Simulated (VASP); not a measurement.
Runs of VASP 6.6.1 on ZrBr. The cell holds a slab with vacuum, 8 atoms: a = 3.531 Å, b = 3.531 Å, c = 30.767 Å, α = 90.00°, β = 90.00°, γ = 60.23°. 

| level | potentials or basis | gap on the mesh (eV) | largest force (eV/Å) | work function (eV) |
| --- | --- | --- | --- | --- |
| LDA | VASP PAW LDA potentials, release 64 (Br, Zr_sv) | none | 0.48 | 3.85 |
| PW91 | VASP PAW PBE potentials, release 64 (Br, Zr_sv) | none | 0.06 | 3.61 |
| revPBE | VASP PAW PBE potentials, release 64 (Br, Zr_sv) | none | 0.20 | 3.42 |
| RPBE | VASP PAW PBE potentials, release 64 (Br, Zr_sv) | none | 0.25 | 3.42 |
| BLYP | VASP PAW PBE potentials, release 64 (Br, Zr_sv) | none | (b) | (a) |
| PBEsol | VASP PAW PBE potentials, release 64 (Br, Zr_sv) | none | 0.27 | 3.60 |

Alike in all rows: task work function; no spin polarisation; cell as given; k mesh 7 × 7 × 1; cutoff (eV) 520; smearing fermi-dirac 0.05 eV.

Q: Fill in the values left out.

A: (a) 3.36; (b) 0.43.

Caveats: the PAW data sets were made with another functional, which shifts forces and pressure a little (some runs).

A k mesh can miss the band edges, and the runs leave out spin-orbit coupling on Br, Zr.

A gap of «none» marks a metal or a gap under the smearing width.

Runs at the PBE level aren't shown here.

Time and hardware: 6 timed runs behind this needed 5 to 6.6 min of wall time each (median 5.6 min), on one MPI rank of Intel Xeon Platinum 8488C (Sapphire Rapids). Launch command: `mpirun -np 1 vasp_std > vasp.out`. The hosts were shared with other jobs, which can slow a run.
